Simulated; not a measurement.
# Sensitivity of the gradients in SiO2 to the input

Cell: a computed structure from the Materials Project (it need not be an observed phase), taken as it stands.

```cif
data_SiO2
_symmetry_space_group_name_H-M 'Ima2'
_symmetry_Int_Tables_number 46
_cell_length_a 9.8787
_cell_length_b 8.5164
_cell_length_c 5.1014
_cell_angle_alpha 90.000
_cell_angle_beta 90.000
_cell_angle_gamma 90.000
loop_
_atom_site_label
_atom_site_type_symbol
_atom_site_symmetry_multiplicity
_atom_site_Wyckoff_symbol
_atom_site_fract_x
_atom_site_fract_y
_atom_site_fract_z
Si Si 8 c 0.5930 0.8506 0.0003
O5 O 8 c 0.5610 0.7128 0.2090
O6 O 4 a 0.0000 0.0000 0.0623
O9 O 4 b 0.7500 0.5980 0.5244
```

One atom of each set is listed; the run and its k-mesh use a cell of 12 atoms with edges of 7.00, 7.00, 7.00 Å.

Reference run. Computed with an electronic-structure code: DFT, PBE, plane waves and PAW (field gradients read without the response of the frozen cores, which leaves them typically 4 to 6 % off), scalar-relativistic, 420 eV cutoff, Γ-centred 5×5×5 k-points, Fermi–Dirac smearing 0.02 eV.

(1) The input is changed as follows: `basis.xc_grid`: not typed → 3; `kpoints.mp_grid.grid`: [5, 5, 5] → [8, 8, 8]; `hamiltonian.xc`: pbe → rpbe. What happens to V_zz (10²¹ V/m²) and η?

## Answers

(1) 

```tsv
site	V_zz reference	η reference	V_zz changed	η changed
Si	0.59	0.60	0.60	0.60
O5	9.53	0.19	9.59	0.19
O6	10.26	0.08	10.34	0.08
O9	9.60	0.16	9.67	0.16
```

The largest change of V_zz is on O6, from 10.26 to 10.34. In per cent, |V_zz| changes by +1 on Si, +1 on O (all sites that start above 0.5). SCF iterations: 6 and 7.

On the reference run: The largest force is 0.3 eV/Å, so the atoms aren't at the calculated equilibrium and relaxing them would move these values.

Of two timed runs behind this (inputs of 12 atoms), the shorter took 33 s of wall time and the longer 97 s, on one thread of Intel Xeon Platinum 8259CL (Skylake/Cascade Lake). Launch command: `dft run input.yaml --threads 1 --pin off --max-ram 3072MiB --backend cpu --events-out ev --progress --plain --runs-dir out`. The hosts were shared, and the program was a development build.
